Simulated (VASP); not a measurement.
Runs of VASP 6.6.1 on TaC. It takes space group Fm-3m (No. 225, cubic). The conventional cell has a = 4.446 Å, b = 4.446 Å, c = 4.446 Å, α = 90.00°, β = 90.00°, γ = 90.00°. Around Ta (site symmetry m-3m) lie 6 C at 2.22 Å. Around C (site symmetry m-3m) lie 6 Ta at 2.22 Å. 

| task | level | potentials or basis | spin | U | cell | k mesh | cutoff (eV) | smearing | atoms held fixed (from 0) | LDAUTYPE | hund's J | monkhorst-Pack mesh | other keys | gap on the mesh (eV) | pressure (GPa) |
| --- | --- | --- | --- | --- | --- | --- | --- | --- | --- | --- | --- | --- | --- | --- | --- |
| single point | PBE | VASP PAW PBE potentials, release 64 (Ta_pv, C) | off | - | as given | 10 × 10 × 10 | 520 | gaussian 0.02 eV | - | - | - | - | - | none | 7.3 |
| single point | PBE | VASP PAW PBE potentials, release 54 (Ta_pv, C) | off | - | as given | 10 × 10 × 10 | 520 | gaussian 0.02 eV | - | - | - | - | - | none | 7.3 |
| single point | PBE+D4 | VASP PAW PBE potentials, release 64 (Ta_pv, C_h) | off | - | as given | 10 × 10 × 10 | 900 | fermi-dirac 0.1 eV | - | - | - | - | - | none | 2.9 |
| relaxation of the atoms | AM05+D4 | VASP PAW PBE potentials, release 64 (Ta_pv, C) | off | - | atoms relaxed from: atoms moved at random, drawn with an rms of 0.15 Å | 10 × 10 × 10 | 520 | fermi-dirac 0.05 eV | [0] | - | - | - | - | none | -5.0 |
| relaxation of the atoms | PBEsol+D3(BJ) | VASP PAW PBE potentials, release 64 (Ta, C) | SOC, no magnetisation | - | atoms relaxed from: cell strained at random at fixed volume | 7 × 7 × 7 | 500 | gaussian 0.05 eV | [0] | - | - | - | - | - | -8.1 |
| atomic charges | PBE+D3(BJ)+U | VASP PAW PBE potentials, release 64 (Ta_pv, C) | SOC, no magnetisation | Ta d U = 6.2 eV, J = 0.5 eV | as given | 7 × 7 × 7 | 520 | fermi-dirac 0.1 eV | - | 2 | 0.5 | yes | shifted = yes | - | (a) |

Fill in the values left out.

(a) 18.2.

Caveats: pairwise dispersion overbinds metals, which lowers pressure and volume (some runs); the PAW data sets were made with another functional, which shifts forces and pressure a little (some runs); the cutoff is under 1.25 times the usual one of these potentials, so pressure, stress and relaxed cells hold a basis-set (Pulay) error (some runs); the relaxation stopped at its first step, so nothing moved (some runs); the U is typed as a test and isn't derived for this compound (some runs).

A k mesh can miss the band edges, and rows without SOC leave out spin-orbit coupling on Ta.

A gap of «none» marks a metal or a gap under the smearing width.

The runs don't all hold the same shells in valence.

Timing: 6 timed runs behind this (inputs of 2 atoms) took 5.2 s to 2.2 min of wall time each (median 14 s), on one MPI rank of Intel Xeon 6975P-C (Granite Rapids). Of these: PBE single point (2 runs), 5.2 to 7.3 s each; PBE+D4 single point, 14 s; PBEsol+D3(BJ) relaxation with spin-orbit coupling, 40 s; AM05+D4 relaxation, 2.2 min. Launch command of the longest: `mpirun -np 1 vasp_std > vasp.out`. Each time covers all that its run computed. The hosts were shared with other jobs, which can slow a run.
